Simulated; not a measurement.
GaP (P6_3mc) under strain

A 4-atom cell of GaP (P6_3mc) from a materials database, relaxed with r2SCAN. The symmetry is P6_3mc (No. 186, hexagonal); a = 3.842 Å, c = 6.337 Å in the conventional setting, 20.25 Å³ an atom. Ga has 4 P at 2.36–2.37 Å; P has 4 Ga at 2.36–2.37 Å.

The axes x, y and z are those of this cell:
```
Ga P
1.0
     3.84212    0.00000    0.00000
    -1.92106    3.32737    0.00000
     0.00000    0.00000    6.33696
Ga P
2 2
Direct
  0.66667 0.33333 0.50009
  0.33333 0.66667 0.00009
  0.66667 0.33333 0.87391
  0.33333 0.66667 0.37391
```

Unstrained: PBE gives a direct gap of 1.371 eV at Γ. With r2SCAN the gap is 1.740 eV and direct, at Γ. HSE06 gives a direct gap of 2.175 eV at Γ. Meshes: PBE 12×12×4, r2SCAN 12×12×4, HSE06 6×6×4. Strains are changes of length per length. After each strain the atoms were relaxed again with r2SCAN within the symmetry that the strain leaves, so tilts or polar shifts that break it weren't tested; points keep the names that they have in the unstrained zone. Spin-unpolarised throughout; all numbers are computed.

Changes of the least gap in eV (an overlap counts as a negative gap):

| strain | volume change (%) | space group | PBE | r2SCAN | HSE06 | energy rise, r2SCAN (meV/atom) |
| --- | --- | --- | --- | --- | --- | --- |
| epitaxial +4.31 % in the xy plane, free normal strain -1.34 % | +7.3 | P6_3mc | -0.787 | -0.843 | -0.852 | 45.3 |
| isotropic +0.4 % on every length | +1.2 | P6_3mc | -0.030 | -0.034 | -0.035 | 0.8 |
| isotropic -4.74 % on every length | -13.6 | P6_3mc | -0.095 | -0.203 | -0.211 | 131.4 |
| biaxial +3.21 % in x and y, z held | +6.5 | P6_3mc | -0.446 | -0.481 | -0.495 | 27.0 |

Epitaxial +4.31 % in the xy plane, free normal strain -1.34 %. HSE06: the gap goes from 2.175 to 1.323 eV (-0.852 eV); with r2SCAN the top three valence levels at Γ, grouped 2+1 from the top over 195 meV, become 1+2 over 109 meV. Stress change with r2SCAN, compression positive: xx -7.66, yy -7.66, zz +0.08 GPa.

Isotropic +0.4 % on every length. HSE06: the gap goes from 2.175 to 2.140 eV (-0.035 eV). Stress change with r2SCAN, compression positive: xx -1.02, yy -1.02, zz -1.03 GPa. For HSE06, dE_g/d ln V = -2.9 eV over this step.

Isotropic -4.74 % on every length. HSE06: the gap goes from 2.175 to 1.964 eV (-0.211 eV); it turns from direct (Γ) to indirect (Γ → M); with r2SCAN the top three valence levels at Γ, grouped 2+1 from the top over 195 meV, become 2+1 over 270 meV. Stress change with r2SCAN, compression positive: xx +17.16, yy +17.16, zz +18.01 GPa.

Biaxial +3.21 % in x and y, z held. PBE: the gap goes from 1.371 to 0.925 eV (-0.446 eV); least and direct gap lie within 0.04 eV, so its kind isn't settled. r2SCAN: the gap goes from 1.740 to 1.259 eV (-0.481 eV); least and direct gap lie within 0.04 eV, so its kind isn't settled. HSE06: the gap goes from 2.175 to 1.680 eV (-0.495 eV); with r2SCAN the top three valence levels at Γ, grouped 2+1 from the top over 195 meV, become 1+2 over 2 meV. Stress change with r2SCAN, compression positive: xx -6.19, yy -6.19, zz -1.76 GPa.

The meshes of the hybrids are coarse, so their gaps aren't converged to the digits shown.

The splittings at Γ are without spin-orbit coupling, which regroups them where it is of like size or larger.

Wall time of the runs with 4 atoms in the input: PBE single point (5 runs), 2.5 to 3 s each; r2SCAN single point (5 runs), 5.7 to 6.8 s each; HSE06 single point (5 runs), 55 to 68 s each. They ran on 4 threads of Arm Neoverse V2. Launch command: `dft run input.yaml --threads 4 --pin off --max-ram 4608MiB --backend cpu --events-out ev --progress --plain --runs-dir out`. Each time covers all that its run computed. The hosts were shared, so the times are rough. The program was a development build.
